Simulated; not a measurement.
# What a change of settings does to a run on AlP

The cell is COD entry 9008831, as deposited and not checked against the literature; nothing was relaxed. It is an old determination, and later ones may differ.

First run: DFT, PBE, all-electron LAPW, scalar-relativistic.

Command: `dft run input.yaml --threads 1 --pin off --max-ram 2048MiB --backend cpu --events-out ev --progress --plain --runs-dir out` The run took 11 s on 1 thread of Arm Neoverse V2 (shared host), peak memory 0.29 GiB.

```yaml
crystal:
  lattice:
    - [0.0, 2.7255, 2.7255]
    - [2.7255, 0.0, 2.7255]
    - [2.7255, 2.7255, 0.0]
  atoms:
    - { symbol: Al, position: [0.0, 0.0, 0.0] }
    - { symbol: P, position: [0.75, 0.75, 0.75] }
kpoints:
  mp_grid: { grid: [12, 12, 12] }
scf:
  occupations: { method: cold, width: 0.15 }
hamiltonian:
  xc: pbe
  pseudopotentials: { kind: all_electron, lapw: { basis_error: 0.0005 } }
output:
  forces: true
  stress: true
  eigenvalues: true
```

Result: converged; pressure 2.68 GPa; gap on the k mesh 1.57 eV; 6 SCF iterations.

The input is then changed:

```diff
@@ -8,5 +8,5 @@
     - { symbol: P, position: [0.75, 0.75, 0.75] }
 kpoints:
-  mp_grid: { grid: [12, 12, 12] }
+  mp_grid: { grid: [8, 8, 8], shift: [0.5, 0.5, 0.5] }
 scf:
   occupations: { method: cold, width: 0.15 }
@@ -18,3 +18,5 @@
   stress: true
   eigenvalues: true
+basis:
+  xc_grid: 1
```

(1) Predict the outcome of the changed run.

Results:

(1) It converged; energy at zero smearing 0.0 meV/atom from the first run; pressure 2.68 GPa; gap on the k mesh 1.77 eV (the mesh can miss the band edges); 6 SCF iterations.
